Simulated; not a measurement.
# CuO (Tenorite) (C2/c): notebook

Aim: see how the results for CuO (Tenorite) move with the level of theory and the settings. Levels: LDA, PBE+U, BLYP+D3(BJ). Tasks: density of states, band structure, single point, equation of state.

All numbers are computed with an electronic-structure code; they aren't measurements. Logs are shortened: lines on timing, memory, paths and dates and some standing lists are left out, and cuts for length are marked.

## 1. The structure

Symmetry: C2/c, No. 15, monoclinic system. The conventional cell has a = 4.684 Å, b = 3.423 Å, c = 5.129 Å, α = 90.00°, β = 99.54°, γ = 90.00°. Around Cu (site symmetry -1) lie 4 O at 1.95 to 1.96 Å. O (site symmetry 2) is surrounded by 4 Cu at 1.95 to 1.96 Å.

## 2. Density of states, LDA

input.yaml reads:

```yaml
crystal:
  lattice:
    - [2.34185, -1.7113, 0.0]
    - [2.34185, 1.7113, 0.0]
    - [-0.8500274268, 0.0, 5.0578693947]
  atoms:
    - { symbol: Cu, position: [0.5, 0.0, 0.5] }
    - { symbol: Cu, position: [0.0, 0.5, 0.0] }
    - { symbol: O, position: [0.4184, 0.5816, 0.75] }
    - { symbol: O, position: [0.5816, 0.4184, 0.25] }
hamiltonian:
  xc: lda
  pseudopotentials: { kind: paw }
kpoints:
  mp_grid: { grid: [10, 10, 5] }
scf:
  occupations: { method: fermi_dirac, width: 0.05 }
  n_extra_bands: 10
output:
  forces: true
  stress: true
  eigenvalues: true
  dos: { projected: false, de: 0.05, nscf_kmesh: { grid: [15, 15, 8] } }
```

Potentials or basis: built-in PAW.

Started as:

```console
$ dft run input.yaml --threads 2 --pin off --max-ram 5120MiB --backend cpu --events-out ev --progress --plain --runs-dir out
```

What it wrote:

```text
Warning: RAYON_NUM_THREADS=2 ignored (pool sized by the plan → 2); use --threads N
scf.n_extra_bands = 10 over 25 filled bands (N_el = 50.0): the run solves 35 bands
Engine: dft, aarch64-unknown-linux-gnu
Pseudopotentials: kind: paw
Pseudopotential: Cu, paw, valence charge 19, recommended cutoff 420 eV (normal), Cu.paw
Pseudopotential: O, paw, valence charge 6, recommended cutoff 420 eV (normal), O.paw
Functional definition: SPW92
  exchange = slater_x
  correlation = pw_c
Crystal: 4 atoms, lattice volume = 40.540 Å³
Basis set: ecut = 420 eV, 787 PW (Γ)
Bands: 35, of which v1, the nominal top of the filled ones, is band 25 counted from 1 (24 counted from 0)
Symmetry: 4 space group operations
Space group: C2/c (ITA 15), of the structure as read, at distance tolerance 3.4e-5 Å
k-points: 141 of 500
Non-local potential: Cu, projectors of the file, l = 0: 3, l = 1: 2, l = 2: 3, l = 3: 1
Non-local potential: O, projectors of the file, l = 0: 2, l = 1: 2, l = 2: 1
PAW form: soft (Blöchl's): semilocal exchange-correlation on the pseudo side does not see the compensation charge
PAW frozen core: Cu, regenerated for the run's functional, and the local potential with it (the file was generated under x = pbe(κ = 0.804, μ = 0.2195149727645171), c = pbe(β = 0.06672455060314922))
PAW frozen core: O, regenerated for the run's functional, and the local potential with it (the file was generated under x = pbe(κ = 0.804, μ = 0.2195149727645171), c = pbe(β = 0.06672455060314922))
PAW one-centre angular grid: Cu, 590 points (default); XC on 64 Gauss nodes
PAW one-centre angular grid: O, 110 points (default); XC on 64 Gauss nodes
Initial density: superposition of atomic densities (neutral atoms: chi_scale 0, normalization atom), corrected by the library's trained network
Initial wavefunctions: pseudopotential atomic-orbital guess
Functional: x = slater, c = lda
SCF iter   1: F=—  HF=-14219.187389 eV  |F-HF|=—  |Δ(HF+E_count)|=         —  Δρ=2.34e-2  dr2=1.43e-1  ethr=1.77e-3  ⟨swp⟩=5.5  Hψ=18536  notcnv=0  defer=103
preconditioner: auto → Kerker (q_TF=auto, 2.825 Å⁻¹)  [metal: Δε(μ)=0.011 eV  Ē_g=15.499 eV  σ=0.050 eV  W_gap=0.05  n_scr=20 (ndim 8)  ℏωp=34.0 eV  f_vac=0.000  D(μ)=2.30/eV (n_scr^D=26)]
SCF iter   2: F=—  HF=-14219.149796 eV  |F-HF|=—  |Δ(HF+E_count)|=   3.76e-2  Δρ=9.77e-3  dr2=3.66e-2  ethr=2.86e-4  ⟨swp⟩=2.3  Hψ=8432  notcnv=0  defer=455
SCF iter   3: F=—  HF=-14219.141943 eV  |F-HF|=—  |Δ(HF+E_count)|=   7.85e-3  Δρ=3.95e-3  dr2=5.62e-3  ethr=7.31e-5  ⟨swp⟩=2.2  Hψ=5788  notcnv=0  defer=455
SCF iter   4: F=—  HF=-14219.140397 eV  |F-HF|=—  |Δ(HF+E_count)|=   1.55e-3  Δρ=1.08e-3  dr2=3.55e-4  ethr=1.12e-5  ⟨swp⟩=2.6  Hψ=6890  notcnv=0  defer=455
SCF iter   5: F=—  HF=-14219.140311 eV  |F-HF|=—  |Δ(HF+E_count)|=   8.61e-5  Δρ=2.51e-4  dr2=2.99e-5  ethr=7.10e-7  ⟨swp⟩=1.7  Hψ=6096  notcnv=0  defer=455
SCF iter   6: F=—  HF=-14219.140299 eV  |F-HF|=—  |Δ(HF+E_count)|=   1.14e-5  Δρ=5.98e-5  dr2=1.13e-6  ethr=5.97e-8  ⟨swp⟩=2.4  Hψ=6637  notcnv=0  defer=455
SCF iter   7: F=—  HF=-14219.140299 eV  |F-HF|=—  |Δ(HF+E_count)|=   6.35e-8  Δρ=2.98e-5  dr2=3.66e-7  ethr=2.26e-9  ⟨swp⟩=2.2  Hψ=6929  notcnv=0  defer=455
SCF iter   8: F=-14219.140299 eV  HF=-14219.140299 eV  |F-HF|=3.27e-8  |Δ(HF+E_count)|=   8.75e-8  Δρ=7.46e-6  dr2=1.92e-8  ethr=2.00e-10  ⟨swp⟩=7.1  Hψ=23184  notcnv=0
SCF 1 converged in 8 iterations: F = -14219.140299 eV  dr2 = 1.92e-8
NSCF: frozen V_eff on 488 k-points
SCF converged after 8 iterations
Free energy (F): -14219.140299 eV
Harris-Foulkes:  -14219.140299 eV  (|F-HF|=3.27e-8)
Internal energy: -14219.120965 eV  (E = F + TS)
E sigma→0 (E₀):  -14219.130632 eV
Entropy (-TS):   -0.019334 eV (-4.833 meV/atom)
Fermi energy:    11.779339 eV
--- Per-component energies (eV) ---
  E_band       = -868.090519
  E_kinetic    = 940.798479
  E_local      = -9664.371759  (includes V_loc(G=0)·N_el)
  E_nonlocal   = 889.998121
  E_hartree    = 4175.104685
  E_xc         = -320.100632
  E_vxc        = -413.509058  (∫ρ·V_xc dr)
  E_paw        = -3477.320602  (= ΣΔE_a)
  E_vpaw       = -971.232685  (= ΣTr[D̂ρ^β])
  E_aug_tail   = 0.005512  (compensation charges beyond the density's cutoff)
  E_ewald      = -6764.327933
  E_core_change = 1.093163  (= ΣΔE_core)
  E_smearing   = -0.019334  (= −TS)
  E_closure    = -0.000000  (closes the sum)
  Σ components = -14219.140299   (vs F -14219.140299, Δ=0.00e0)
--- Forces (eV/Å), atoms counted from 1 ---
  atom   1  Cu     0.00000000     0.00000000     0.00000000
  atom   2  Cu     0.00000000     0.00000000     0.00000000
  atom   3  O      0.00000000    -0.47300636    -0.00000000
  atom   4  O      0.00000000     0.47300636     0.00000000
  max |Σ_I F_I| component: 6.31e-30 eV/Å
--- Stress (GPa, compression-positive) ---
      -10.630923      -0.000000       0.265408
       -0.000000      -5.629177      -0.000000
        0.265391      -0.000000     -12.530582
  P = ⅓ Tr σ = -9.5969 GPa (-95.969 kbar)
--- Band table (eV; the first three rows and the last of 141) ---
  k-point 0: bands = ["-99.9513", "-99.9507", "-57.9290", "-57.9288", "-57.8934", "-57.8844", "-57.4824", "-57.4818", "-7.9075", "-6.5025", "3.5225", "6.1557", "6.5656", "8.4424", "8.6684", "8.6743", "8.6886", "8.8059", "9.0967", "9.1682", "9.3970", "9.5733", "9.6309", "10.1436", "12.0010", "12.7252", "13.4794", "17.7027", "19.8113", "24.9199", "27.3268", "27.9696", "28.3807", "28.5313", "29.5811"]
  k-point 1: bands = ["-99.9513", "-99.9507", "-57.9290", "-57.9288", "-57.8926", "-57.8853", "-57.4823", "-57.4819", "-7.7953", "-6.6660", "3.9123", "6.2370", "6.5944", "7.8499", "8.1175", "8.1854", "8.8221", "9.0074", "9.2715", "9.2962", "9.5048", "9.7002", "9.8769", "10.0363", "11.9635", "12.5670", "14.0086", "17.1680", "20.6305", "24.9688", "26.7518", "26.8523", "28.4150", "28.8373", "30.0404"]
  k-point 2: bands = ["-99.9511", "-99.9509", "-57.9289", "-57.9288", "-57.8903", "-57.8875", "-57.4822", "-57.4820", "-7.4843", "-7.0572", "4.9597", "6.3680", "6.4431", "6.6360", "7.7425", "7.8054", "8.9777", "9.0714", "9.3505", "9.4304", "9.4749", "9.7006", "10.1620", "10.2739", "11.9212", "12.1912", "15.1011", "16.2071", "22.3204", "24.2547", "25.7271", "26.1585", "28.6406", "28.9358", "29.9526"]
  k-point 140: bands = ["-99.9496", "-99.9495", "-57.9428", "-57.9415", "-57.8894", "-57.8874", "-57.4911", "-57.4902", "-6.4305", "-6.3177", "4.8661", "5.3824", "6.0934", "6.1638", "6.5514", "6.9504", "8.9329", "9.2298", "9.5392", "9.5617", "10.0614", "10.0663", "10.4554", "10.5518", "11.0782", "11.7294", "16.3005", "17.4648", "20.2654", "20.9640", "24.3782", "24.4783", "27.2719", "27.4414", "27.7192"]
```

Run time: 14 s. Hardware: 2 threads of Arm Neoverse V1, shared host; peak memory 0.53 GiB.

Results:

| Quantity | Value |
| --- | --- |
| Free energy | -14219.1403 eV |
| Pressure | -9.6 GPa |
| Largest force | 0.473 eV/Å |
| Band gap on the k mesh | none (metal or under the smearing width) |
| Density of states at the Fermi level | 2.32 states/eV per cell |

Forces in eV/Å, atoms in the order of the input:
```
Cu   0.000  0.000  0.000
Cu   0.000  0.000  0.000
O    0.000 -0.473  0.000
O    0.000  0.473  0.000
```

Stress tensor (GPa, compression positive):
```
-10.63   0.00   0.27
  0.00  -5.63   0.00
  0.27   0.00 -12.53
```

Levels at points of the mesh, in eV from the Fermi level:
| k point | band 21 | band 22 | band 23 | band 24 | band 25 | band 26 | band 27 | band 28 | band 29 | band 30 |
| --- | --- | --- | --- | --- | --- | --- | --- | --- | --- | --- |
| (0.00, 0.00, 0.00) | -2.38 | -2.21 | -2.15 | -1.64 | 0.22 | 0.95 | 1.70 | 5.92 | 8.03 | 13.14 |
| (0.00, -0.50, 0.00) | -2.02 | -1.58 | -1.49 | -1.40 | -0.01 | 0.25 | 4.71 | 6.19 | 6.84 | 10.94 |
| (-0.50, -0.50, 0.00) | -2.12 | -2.12 | -1.68 | -1.20 | -0.64 | 1.07 | 3.21 | 6.91 | 8.35 | 9.85 |

States per cell in windows of 0.5 eV (zero at the Fermi level; states under -8 eV left out):
| from (eV) | total |
| --- | --- |
| -8.0 | 0.18 |
| -7.5 | 1.08 |
| -7.0 | 1.27 |
| -6.5 | 1.33 |
| -6.0 | 2.42 |
| -5.5 | 2.11 |
| -5.0 | 1.34 |
| -4.5 | 1.43 |
| -4.0 | 0.76 |
| -3.5 | 0.30 |
| -3.0 | 3.66 |
| -2.5 | 6.51 |
| -2.0 | 4.58 |
| -1.5 | 1.10 |
| -1.0 | 0.92 |
| -0.5 | 1.08 |
| 0.0 | 1.36 |
| 0.5 | 0.54 |
| 1.0 | 0.00 |
| 1.5 | 0.01 |
| 2.0 | 0.04 |
| 2.5 | 0.06 |
| 3.0 | 0.11 |
| 3.5 | 0.19 |
| 4.0 | 0.33 |
| 4.5 | 0.67 |
| 5.0 | 0.73 |
| 5.5 | 0.76 |
| 6.0 | 0.92 |
| 6.5 | 0.19 |
| 7.0 | 0.10 |
| 7.5 | 0.25 |

Caveat: the pressure holds a Pulay correction of +0.9 GPa for the finite cutoff; the run has no spin polarisation; semilocal functionals often make such compounds metallic where correlation or magnetic order opens a gap, which also shifts bond lengths; the PAW data sets come from PBE, with cores solved anew for the run's functional, which leaves a small shift of forces and pressure. With open d or f shells a metallic result of LDA can be an artefact of self-interaction; +U or a hybrid may open a gap.

## 3. Band structure, PBE+U

Changes to input.yaml since step 2:

```diff
@@ -11,6 +11,15 @@
 hamiltonian:
-  xc: lda
+  xc: pbe
   pseudopotentials: { kind: paw }
+  hubbard: { sites: [{ species: Cu, l: d, u_eff: 5.3 }] }
 kpoints:
   mp_grid: { grid: [10, 10, 5] }
+  band_path:
+    path:
+      - [[0.0, 0.0, 0.0], [-0.5, -0.5, 0.0], [-0.5247847702, -0.5247847702, 0.3275098836], [-0.5, -0.5, 0.5], [-0.6335075857, -0.3664924143, 0.5]]
+      - [[-0.3664924143, 0.3664924143, 0.5], [0.0, 0.0, 0.5], [-0.4752152298, -0.4752152298, 0.6724901164]]
+      - [[-0.5, -0.5, 0.0], [-0.612731633, -0.387268367, 0.0]]
+      - [[-0.387268367, 0.387268367, 0.0], [0.0, 0.0, 0.0], [-0.5, 0.0, 0.0]]
+      - [[-0.5, 0.0, 0.5], [0.0, 0.0, 0.0]]
+    npoints: 14
 scf:
@@ -22,2 +31,2 @@
   eigenvalues: true
-  dos: { projected: false, de: 0.05, nscf_kmesh: { grid: [15, 15, 8] } }
+  fatbands: false
```

Potentials or basis: built-in PAW.

Started as:

```console
$ dft run input.yaml --threads 2 --pin off --max-ram 5120MiB --backend cpu --events-out ev --progress --plain --runs-dir out
```

It took 11 s on 2 threads of Arm Neoverse V1, shared host; peak memory 0.51 GiB.

It converged, with:

```yaml
Free_energy: -14380.0719 eV
Pressure: 8.3 GPa
Largest_force: 0.129 eV/Å
Band_gap_on_the_k_mesh: none (metal or under the smearing width)
```

Forces on the atoms (eV/Å):
```
Cu   0.000  0.000  0.000
Cu   0.000  0.000  0.000
O    0.000 -0.129  0.000
O    0.000  0.129  0.000
```

Stress tensor (GPa, compression positive):
```
 8.69  0.00 -1.58
 0.00  8.35  0.00
-1.58  0.00  7.97
```

Levels at the corners of the path, in eV from the Fermi level:
```tsv
point	band 22	band 23	band 24	band 25	band 26	band 27	band 28	band 29
Γ	-2.71	-2.62	-2.28	0.25	1.01	2.06	6.60	8.67
Y	-3.47	-2.14	-2.08	-1.01	1.16	3.95	7.76	9.12
F	-2.51	-2.27	-1.84	-0.84	0.22	4.86	6.78	9.36
L	-2.58	-1.95	-1.95	-0.44	-0.44	5.84	5.84	9.62
I	-2.69	-2.28	-2.28	-0.34	-0.34	6.44	6.44	9.70
I1	-2.69	-2.28	-2.28	-0.34	-0.34	6.44	6.44	9.70
Z	-3.04	-1.85	-1.85	0.32	0.32	4.37	4.37	12.29
F1	-2.51	-2.27	-1.84	-0.84	0.22	4.86	6.78	9.36
Y	-3.47	-2.14	-2.08	-1.01	1.16	3.95	7.76	9.12
X1	-2.97	-2.21	-1.95	-1.55	0.99	5.42	7.84	8.36
X	-2.97	-2.21	-1.95	-1.55	0.99	5.42	7.84	8.36
Γ	-2.71	-2.62	-2.28	0.25	1.01	2.06	6.60	8.67
N	-2.52	-2.27	-1.85	0.07	0.33	5.48	6.89	7.45
M	-2.73	-2.71	-2.54	-0.20	0.79	5.67	7.11	8.61
Γ	-2.71	-2.62	-2.28	0.25	1.01	2.06	6.60	8.67
```

Eigenvalues of the final occupation matrices:
| site | spin | trace | eigenvalues |
| --- | --- | --- | --- |
| site 1 | 1 | 4.76 | 0.79 0.98 0.99 1.00 1.00 |
| site 2 | 1 | 4.76 | 0.79 0.98 0.99 1.00 1.00 |

Caveat: the pressure holds a Pulay correction of +0.7 GPa for the finite cutoff; the run has no spin polarisation; U without spin polarisation on a metal has little footing.

(Part 1 of 2 ends here.)
